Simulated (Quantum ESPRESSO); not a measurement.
Crystal: CaS (Oldhamite).

```
Ca S
1.0
     0.00000    2.84300    2.84300
     2.84300    0.00000    2.84300
     2.84300    2.84300    0.00000
Ca S
1 1
Direct
  0.00000 0.00000 0.00000
  0.50000 0.50000 0.50000
```

Base run:

```yaml
Program: Quantum ESPRESSO 7.5
Functional: WC
Potentials_or_basis: GBRV 1.5 PBE
Cutoff: 612 eV
Density_cutoff: 4898 eV
k_mesh: 6 × 6 × 6, shifted
Occupations: fermi-dirac, width 0.05 eV
Spin: no spin polarisation
```

Its results: pressure -1.6 GPa; electronic dielectric tensor (diagonal) 5.13.

**Question.** After a change of settings the same cell gave: pressure -0.9 GPa; electronic dielectric tensor (diagonal) 5.10. Which change was it?
A. functional from WC to BLYP
B. functional from WC to LDA; potentials or basis from GBRV 1.5 PBE to GBRV 1.5 LDA
C. functional from WC to AM05

**Answer.** C.

Caveats: the potentials were made for another functional, which shifts forces and pressure.

Runs at the PBE level aren't shown here.

Timing: 5 timed runs behind this (inputs of 2 atoms) needed 80 to 95 s of wall time each (median 86 s), on one thread of Intel Xeon 6975P-C (Granite Rapids). The hosts were shared with other jobs.
